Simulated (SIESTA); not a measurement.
**MnSe under changes of volume**

One of the cells (20.443 Å³/atom); the others are scaled copies at fixed shape and fractional positions:

```xyz
2
Lattice="0.0000 2.7343 2.7343 2.7343 0.0000 2.7343 2.7343 2.7343 0.0000" Properties=species:S:1:pos:R:3 pbc="T T T"
Se    2.7343    2.7343    2.7343
Mn    0.0000    0.0000    0.0000
```

The cell is a database's computed one.

| Item | Value |
| --- | --- |
| Program | SIESTA 5.4.2 |
| Functional | LDA |
| Potentials or basis | PseudoDojo 0.4 standard (LDA files) |
| Basis | DZP (energy shift 0.003 Ry; two zetas on semicore shells) |
| Grid cutoff | 800 Ry |
| Energy shift | 0.003 Ry |
| k mesh | 6 × 6 × 6 |
| Occupations | fermi-dirac, width 0.05 eV |
| Spin | collinear spin, ferromagnetic start |
| Starting moments | [0.0, 4.0] μB |

| volume (Å³/atom) | energy over the lowest point (meV/atom) | pressure (GPa) | moment (μB per cell) |
| --- | --- | --- | --- |
| 19.216 | 0.00 | -6.6 | 4.45 |
| 19.625 | 18.54 | -7.6 | 4.48 |
| 20.034 | 39.36 | -8.4 | 4.53 |
| 20.443 | 61.76 | -9.2 | 4.58 |
| 20.851 | 85.74 | -9.7 | 4.63 |
| 21.260 | 111.40 | -10.2 | 4.68 |
| 21.669 | ? | ? | ? |

What does the run at 21.669 Å³/atom give?

Energy over the lowest point 138.40 meV/atom; pressure -10.7 GPa; moment 4.73 μB per cell.

Worked out: A Birch-Murnaghan fit of order 3 (a polynomial in V^(-2/3)) to the other rows has no minimum within the range. It gives 138.29 meV/atom at 21.669 Å³/atom, against the run's 138.40, and -dE/dV = -10.8 GPa, against -10.7. A parabola through the other rows of the moment, of slope 0.146 μB per Å³/atom there, extrapolates to 4.74 μB, against the run's 4.73.

Energies are extrapolated to zero smearing.

Caveats: short orbitals over semicore shells can move pressures by several GPa; the basis of atomic orbitals isn't converged, which shifts pressures, moduli and gaps; a cell with one magnetic atom can't hold antiferromagnetic order, which such compounds often take.

Run times: 7 timed runs behind this (LDA single point; inputs of 2 atoms) needed 34 to 46 s of wall time each (median 37 s), on one thread of Intel Xeon 6975P-C (Granite Rapids). Launch command of the longest: `siesta MnSe.fdf > MnSe.out 2>&1`. The hosts were shared, so the times are rough.
